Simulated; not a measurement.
**HfW2: enthalpy under pressure, worked through**

Level of theory: DFT r2SCAN, scalar-relativistic, plane waves, PAW. Run with 500 eV cutoff, 8×8×8 k-mesh, Gaussian smearing of 0.10 eV, no spin polarisation.

Reference structure (relaxed):

```yaml
crystal:
  lattice:
    - [0.00000, 3.79298, 3.79298]
    - [3.79298, 0.00000, 3.79298]
    - [3.79298, 3.79298, 0.00000]
  atoms:
    - { symbol: Hf, position: [0.50000, 0.50000, 0.50000] }
    - { symbol: Hf, position: [0.75000, 0.75000, 0.75000] }
    - { symbol: W, position: [0.12500, 0.12500, 0.12500] }
    - { symbol: W, position: [0.62500, 0.12500, 0.12500] }
    - { symbol: W, position: [0.12500, 0.12500, 0.62500] }
    - { symbol: W, position: [0.12500, 0.62500, 0.12500] }
```

Cell and atoms were relaxed at each target pressure within the start's symmetry (Fd-3m), at zero temperature; other phases can be more stable under pressure. H = E + PV with P the target; E is the free energy at the smearing used, whose derivative the pressure is, per atom and counted from zero pressure. The mesh named is that at zero pressure; some other pressures ran on another.

Spin–orbit coupling is left out, which can shift energies with elements as heavy as these.

| P (GPa) | V (Å³/atom) | E − E0 (meV) | H − H0 (meV) |
| --- | --- | --- | --- |
| 0 | 18.189 | 0.0 | 0.0 |
| 3 | 17.959 | 2.1 | 338.4 |
| 8 | 17.604 | 14.3 | 893.2 |
| 15 | 17.155 | 46.3 | 1652.4 |
| 30 | 16.344 | 158.7 | 3219.1 |
| 60 | 15.150 | 489.4 | 6163.0 |

Problem. Thermodynamics gives dH/dP = V along a relaxed path. Integrate V over P by the trapezoid rule and compare with the computed enthalpies.

Solution. With 1 eV/Å³ = 160.22 GPa, each step adds the mean volume times ΔP / 160.22:
| P (GPa) | ∫V dP (meV) | H − H0 (meV) | difference (meV) |
| --- | --- | --- | --- |
| 3 | 338.4 | 338.4 | 0.0 |
| 8 | 893.3 | 893.2 | 0.1 |
| 15 | 1652.7 | 1652.4 | 0.3 |
| 30 | 3220.8 | 3219.1 | 1.7 |
| 60 | 6169.4 | 6163.0 | 6.4 |

V(P) curves upward, so the trapezoid rule runs high; integrating a smooth curve through the same points (P as a polynomial of degree 4 in ln V) puts that excess at about 8.9 meV at 60 GPa, against the 6.4 meV found. What is left comes from the shape of V(P) between points this far apart, and from the mesh, the smearing and the stress tolerance.

Problem. At 60 GPa, how much of the enthalpy change is stored energy and how much is the PV term?

Solution. E rises by 489 meV/atom and PV is 60 × 15.150 / 160.22 = 5674 meV/atom, so PV makes 92 % of ΔH. So between rival structures at high pressure a small difference in volume can outweigh the difference in energy: 1 % of this volume is worth 56.7 meV/atom at this pressure.

Problem. What bulk modulus do the lowest pressures give?

Solution. From the pressures that the runs reached, -3.00 GPa (18.433 Å³) and 3.00 GPa (17.959 Å³), B = −ΔP/Δln V = 6.00 / 0.0260 = 230 GPa, a mean over that range.

Timing: 7 of the runs behind this (inputs of 6 atoms) needed 25 s to 2.3 min of wall time each (median 39 s), on one thread of AMD EPYC 9R45 (Zen 5) or Arm Neoverse V1. Among them: r2SCAN cell relaxation, 2.3 min. Launch command: `dft run input.yaml --threads 1 --pin off --max-ram 2560MiB --backend cpu --events-out ev --progress --plain --runs-dir out`. The hosts were shared, and the program was a development build.
